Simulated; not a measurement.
Clean, relaxed (100) surface of Pt, space group Fm-3m (No. 225) (top face towards +c; atoms held fixed, by place in the list: 1, 2):

```
CELL_PARAMETERS angstrom
2.77049 0.00000 0.00000
0.00000 2.77049 0.00000
0.00000 0.00000 22.87709
ATOMIC_POSITIONS crystal
Pt 0.50000 0.50000 0.37155
Pt 0.00000 0.00000 0.45718
Pt 0.50000 0.50000 0.54176
Pt 0.00000 0.00000 0.62474
```

Level of theory: DFT PBEsol, scalar-relativistic, plane waves, PAW. Cutoff 420 eV; k points 10×10×1 on the computed 4-atom cell (Γ-centred); Gaussian smearing, width 0.10 eV; no spin polarisation. The cell repeats along c with a dipole correction in the vacuum.

F (atom) is put at the top (Pt) at (0.00, 0.00) site, one adsorbate per 7.7 Å², and relaxed. The adsorption energy is E(slab + adsorbate) − E(slab) − E(free adsorbate, spin-polarised where open-shell). Heights count from the highest slab atom after relaxation. Bonded neighbours lie within 1.25 times the sum of covalent radii (1.35 for H) and, on that scale, within 12 % of the closest. With the adsorbate the cell is lengthened along c to keep the vacuum.

Q: How strongly does it bind, and where does its anchoring atom end?

A: -3.19 eV; at (0.00, 0.00), 1 bonded neighbour (Pt).

Q: How high does its anchoring atom sit over the highest slab atom, and what is the shortest contact with the surface?

A: 1.89 Å; F–Pt 1.89 Å.

Q: The clean face has a work function of 5.74 eV. How does the adsorbate change it?

A: By +2.97 eV.

Each end is the local minimum or symmetric point that its start leads to. The slab is only 5.9 Å thick, so the energies aren't converged with thickness.

Spin polarisation was left out, and a magnetic state may lie lower.

Cost: 4 runs of about 21 core-minutes in all, on Intel Xeon Processor @ 2.50GHz (Skylake/Cascade Lake) (shared hosts).